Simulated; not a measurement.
**GaP: the effect of functional**

Crystal: GaP.

```
Ga P
1.0
     0.00000    2.66962    2.66962
     2.66962    0.00000    2.66962
     2.66962    2.66962    0.00000
Ga P
1 1
Direct
  0.00000 0.00000 0.00000
  0.75000 0.75000 0.75000
```

The cell isn't the ideal one: volume scaled by 0.94.

Alike in all runs:

```yaml
Program: an electronic-structure code
Task: single point
Potentials_or_basis: all-electron LAPW, scalar-relativistic
Basis_error_allowed: 0.001 eV/atom
k_mesh: 8 × 8 × 8
Occupations: fermi-dirac, width 0.05 eV
Spin: no spin polarisation
```

| functional | cutoff | gap on the mesh (eV) | pressure (GPa) |
| --- | --- | --- | --- |
| LDA | 295 eV (chosen from the basis error) | 1.37 | 2.8 |
| PBEsol | 294 eV (chosen from the basis error) | 1.38 | 5.3 |
| r2SCAN | 294 eV (chosen from the basis error) | ? | ? |

Problem. What does the run with functional r2SCAN give?

Solution. gap on the mesh 1.77 eV; pressure 6.3 GPa.

A k mesh can miss the band edges.

Wall time of the runs with 2 atoms in the input: LDA single point, 11 s; PBEsol single point, 12 s; r2SCAN single point, 14 s. They ran on one thread of Arm Neoverse V1. Each time covers all that its run computed. The hosts were shared, so the times are rough. The program was a development build.
